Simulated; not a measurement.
Runs of the program on BAsO4. It takes space group I-4 (No. 82, tetragonal). Conventional cell: a = 4.458 Å, b = 4.458 Å, c = 6.796 Å, α = 90.00°, β = 90.00°, γ = 90.00°. As (site symmetry -4) has 4 O at 1.66 Å as nearest neighbours. Around O (site symmetry 1) lie 1 B at 1.49 Å and 1 As at 1.66 Å. B (site symmetry -4) is surrounded by 4 O at 1.49 Å.

```csv
task,level,spin,k mesh,cutoff (eV),smearing,points for each segment of the path,gap on the mesh (eV),pressure (GPa),largest force (eV/Å)
single point,PBEsol+D4,off,8 × 8 × 8,420,gaussian 0.05 eV,-,5.14,4.6,1.73
band structure,r2SCAN+rVV10,"SOC, no magnetisation",6 × 6 × 6,500,gaussian 0.05 eV,14,5.85,2.4,1.49
single point,LDA,off,8 × 8 × 8,420,gaussian 0.05 eV,-,(a),0.6,1.64
single point,PBE,off,8 × 8 × 8,420,gaussian 0.1 eV,-,(b),10.0,1.91
```

Alike in all rows: potentials or basis built-in PAW; cell as given.

**Question.** Estimate the missing entries.

**Answer.** (a) 5.04; (b) 5.22.

Caveats: forces of over 1 eV/Å show positions far from the minimum, so gaps and moduli don't describe the material at rest; the PAW data sets come from PBE, with cores solved anew for the run's functional, which leaves a small shift of forces and pressure (some runs).

A k mesh can miss the band edges, and rows without SOC leave out spin-orbit coupling on As.

Timing: 4 timed runs behind this (inputs of 6 atoms) took 10 s to 2.8 min of wall time each, on 2 threads of Intel Xeon Platinum 8175M (Skylake/Cascade Lake). Among them: PBE single point, 10 s; PBEsol+D4 single point, 10 s; LDA single point, 10 s. The times give a sense of scale, and aren't a controlled comparison. The hosts were shared with other jobs. The program was a development build.
